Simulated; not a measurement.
**LaAs: squeezing one contact**

An exercise on one series of results from a longer session: the logs are not shown, and one member is left open.

Program: an electronic-structure code. Level of theory: DFT PBE, with the methods named in each step. These are calculated values, not measurements.

## Starting point

It takes space group Fm-3m (No. 225, cubic). The conventional cell has a = 6.151 Å, b = 6.151 Å, c = 6.151 Å, α = 90.00°, β = 90.00°, γ = 90.00°. Around La (site symmetry m-3m) lie 6 As at 3.08 Å. Around As (site symmetry m-3m) lie 6 La at 3.08 Å.

As a file:

```xyz
2
Lattice="0.0000 3.0755 3.0755 3.0755 0.0000 3.0755 3.0755 3.0755 0.0000" Properties=species:S:1:pos:R:3 pbc="T T T"
La    3.0755    3.0755    3.0755
As    0.0000    0.0000    0.0000
```

Atoms are numbered in the order of the input: La1, As2.

The first run:

input.yaml reads:

```yaml
crystal:
  lattice:
    - [0.0, 3.0755, 3.0755]
    - [3.0755, 0.0, 3.0755]
    - [3.0755, 3.0755, 0.0]
  atoms:
    - { symbol: La, position: [0.5, 0.5, 0.5] }
    - { symbol: As, position: [0.0, 0.0, 0.0] }
kpoints:
  mp_grid: { grid: [9, 9, 9] }
scf:
  occupations: { method: fermi_dirac, width: 0.05 }
hamiltonian:
  xc: pbe
  pseudopotentials: { kind: all_electron, lapw: { basis_error: 0.001 } }
output:
  forces: true
  stress: true
  eigenvalues: true
  populations: true
```

On the command line:

```sh
> dft run input.yaml --threads 1 --pin off --max-ram 2048MiB --backend cpu --events-out ev --progress --plain --runs-dir out
```

Steps of the session up to this table: The bond as given, LAPW; Shortest bond scaled by 1, norm-conserving; Shortest bond scaled by 1.1, LAPW; Shortest bond scaled by 0.94, LAPW; Shortest bond scaled by 0.94, norm-conserving; Shortest bond scaled by 0.82, LAPW; Shortest bond scaled by 0.58, LAPW; Shortest bond scaled by 0.58, crystal datasets.

One of the session's tables, all rows but one given; the rest of the session is left out.

| method | length (Å) | F from the given length (eV/cell) | force along the bond (eV/Å) | pressure (GPa) | largest force (eV/Å) |
| --- | --- | --- | --- | --- | --- |
| LAPW | 1.784 | 13.610 | 45.175 | 71.43 | 45.175 |
| LAPW | 2.522 | 0.824 | 4.106 | 8.26 | 4.106 |
| LAPW | 2.891 | 0.055 | 0.676 | 2.01 | 0.677 |
| LAPW | 3.075 | 0.000 | 0.000 | 1.46 | 0.000 |
| LAPW | 3.383 | 0.182 | -1.432 | 3.18 | 1.432 |
| PAW | 1.784 | ? | ? | ? | ? |
| PAW | 2.522 | 0.824 | 4.110 | 8.24 | 4.110 |
| PAW | 2.891 | 0.055 | 0.676 | 1.99 | 0.676 |
| PAW | 3.075 | 0.000 | 0.000 | 1.44 | 0.000 |
| PAW | 3.383 | 0.182 | -1.432 | 3.15 | 1.432 |
| PAW (source dft) | 1.784 | – | 45.368 | 71.68 | 45.368 |
| crystal datasets | 1.784 | – | 45.176 | 71.43 | 45.176 |
| norm-conserving | 2.891 | 0.055 | 0.676 | 1.99 | 0.676 |
| norm-conserving | 3.075 | 0.000 | 0.000 | 1.44 | 0.000 |

Q: Estimate the row for PAW, 1.784 from the others.

**Answer.** F from the given length (eV/cell): 13.745; force along the bond (eV/Å): 46.190; pressure (GPa): 73.05; largest force (eV/Å): 46.190. In the column «F from the given length (eV/cell)» it is the highest.

Caveats from the session: Rows by PAW come from runs of the same series that aren't printed here. Spin-orbit coupling is left out, though the cell holds La; in elements this heavy it can shift bands and gaps by tenths of an eV. Warnings in the runs' records: gradients without spin orbit, crystal datasets made.

Timing: 14 timed runs behind this (inputs of 2 atoms) took 2.8 s to 2.1 min of wall time each (median 11 s), on one thread of Intel Xeon 6975P-C (Granite Rapids). The hosts were shared, and the program was a development build.
